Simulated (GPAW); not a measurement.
Input of a GPAW 26.7.0 run:

The input run.py:

```python
import numpy as np
from ase.dft.bandgap import bandgap
from ase.io import write
from ase.spacegroup import crystal
from gpaw import GPAW, PW
from gpaw.spinorbit import soc_eigenstates

# Ta 4a
# C 4b
atoms = crystal(['Ta', 'C'],
                basis=[[0.0, 0.0, 0.0],
                       [0.5, 0.0, 0.0]],
                spacegroup=225, setting=1,  # Fm-3m
                cellpar=[4.446, 4.446, 4.446, 90.0, 90.0, 90.0],
                primitive_cell=True)

calc = GPAW(mode=PW(800),
            xc={'name': 'C09-vdW', 'backend': 'libvdwxc'},
            kpts={'size': (8, 8, 8), 'gamma': True},
            occupations={'name': 'fermi-dirac', 'width': 0.05},
            nbands=19,
            convergence={'density': 1e-05, 'energy': 1e-05},
            maxiter=150,
            txt='gpaw.txt')
atoms.calc = calc
energy = atoms.get_potential_energy()
forces = atoms.get_forces()
calc.write('gs.gpw')
write('result.traj', atoms)
print(f'Energy: {energy:.6f} eV')
print('Forces (eV/A):')
print(forces.round(4))
print('Fermi level:', round(calc.get_fermi_level(), 4), 'eV')
print(f'Gap: {bandgap(calc)[0]:.4f} eV, direct: {bandgap(calc, direct=True)[0]:.4f} eV')

path = atoms.cell.bandpath('GXWKGLUWLK,UX', npoints=100, eps=1e-4)
bs_calc = calc.fixed_density(kpts=path, symmetry='off', nbands=28,
                             convergence={'bands': 'CBM+6.0', 'eigenstates': 1e-6}, txt='bands.txt')
bs = bs_calc.band_structure()
bs.write('bs.json')
print(f'Gap on the path: {bandgap(bs_calc)[0]:.4f} eV')

soc = soc_eigenstates(bs_calc, theta=90, phi=0)
np.savetxt('soc_bands.dat', soc.eigenvalues(), fmt='%.4f')
mesh = soc_eigenstates('gs.gpw', theta=90, phi=0)
np.savetxt('soc_mesh.dat', mesh.eigenvalues(), fmt='%.4f')
print('Fermi level with spin-orbit coupling:', round(mesh.fermi_level, 4), 'eV')
```

Potentials or basis: GPAW PAW data sets (gpaw-data 1.2.1), pw.

Command:

```console
$ OMP_NUM_THREADS=1 python run.py
```

(1) What does it give for the band gap along the path?

## Answers

(1) none (metal or under the smearing width).

Caveat: spin-orbit coupling was added after a scalar SCF, so levels and gaps hold it while energy, forces, pressure and moments don't; this program's spin-orbit splittings come out too wide for heavy elements; the PAW data sets were made with another functional, which shifts forces and pressure a little.

Timing: the C09-vdW band structure behind this (2 atoms in its input) took 38 s of wall time on one thread of Arm Neoverse V2. The host was shared, so the time is rough.
